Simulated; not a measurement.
N2 on a (111) slab of InAs (F-43m (No. 216)), 4 planes, outer planes In (top) and As (bottom), 1 a cell of 64.7 Å², relaxed and still whole (its atoms last):

```
CELL_PARAMETERS angstrom
8.64386 0.00000 0.00000
-4.32193 7.48580 0.00000
0.00000 0.00000 22.41105
ATOMIC_POSITIONS crystal
As 0.50000 0.00000 0.35697
As 0.50000 0.50000 0.35697
As 0.00000 0.00000 0.35697
As 0.00000 0.50000 0.35697
In 0.16667 0.83333 0.39633
In 0.16667 0.33333 0.39633
In 0.66667 0.83333 0.39633
In 0.66667 0.33333 0.39633
As 0.66853 0.83519 0.52363
As 0.66755 0.33412 0.52364
As 0.16504 0.83385 0.52385
As 0.16445 0.33317 0.52362
In 0.33386 0.66767 0.55133
In 0.33348 0.16833 0.55226
In 0.83222 0.66659 0.55478
In 0.83258 0.16716 0.55571
N 0.43749 0.88589 0.69504
N 0.53974 0.02872 0.69779
```

Method: DFT PBE+D3(BJ), scalar-relativistic, plane waves, PAW. Settings: cutoff 420 eV, Γ-centred mesh 3×3×1 on the computed 18-atom cell, Gaussian smearing of 0.10 eV; no spin polarisation. A dipole correction removes the field between periodic images along c.

It binds with 0.11 eV a molecule against the clean slab and the free molecule (no zero-point or thermal terms); its shortest contact is N–In 3.61 Å. Take first-order desorption with no barrier to adsorption, no reaction on the face and an assumed prefactor of 10^13 s⁻¹.

Question: How long does a molecule stay at 573 K?

Answer: τ = ν⁻¹·exp(E/k_BT) with k_BT = 0.0494 eV: E/k_BT = 2.2, so τ ≈ 9×10^-13 s. At about one hit a site a second (10⁻⁶ mbar) the coverage is near τ × 1 s⁻¹, so a layer needs more than atmospheric pressure.

Question: Where does its peak lie in a desorption experiment heated at 2 K/s?

Answer: The peak obeys E/(k_B·T_p²) = (ν/β)·exp(−E/k_BT_p). Solving gives T_p ≈ 43 K (E/k_BT_p = 29.6). An error of 0.1 eV in E moves it by about 39 K, and larger molecules have larger prefactors, which lowers it.

Question: Is this physisorption or chemisorption?

Answer: The tightest contact, N–In 3.61 Å, is 1.70 times the sum of covalent radii, and deformation and lateral interaction add up to 0.00 eV; under 0.01 e cross the plane between them. This is physisorption.

The clean reference is an ideal cut relaxed in this small cell. Real faces with dangling bonds reconstruct or are passivated, and a lower clean face would weaken the binding, shorten τ and lower T_p.

Wall-clock times, where recorded: PBE+D3(BJ) cell relaxation (2 atoms), 4.5 s on 8 threads; PBE+D3(BJ) single point (3 runs, 2 to 18 atoms), 2.6 to 17 s each on 4 threads; PBE+D3(BJ) relaxation (5 runs, 2 to 18 atoms), 28 s to 7.2 min each on 1 to 4 threads. They ran on AMD EPYC 7R13 (Zen 3) or Intel Xeon 6975P-C (Granite Rapids), where recorded. Launch command of the longest: `dft run input.yaml --threads 4 --pin off --max-ram 10240MiB --backend cpu --events-out ev --progress --plain --runs-dir out`. This isn't a like-for-like benchmark. Some hosts were shared, and the program was a development build.
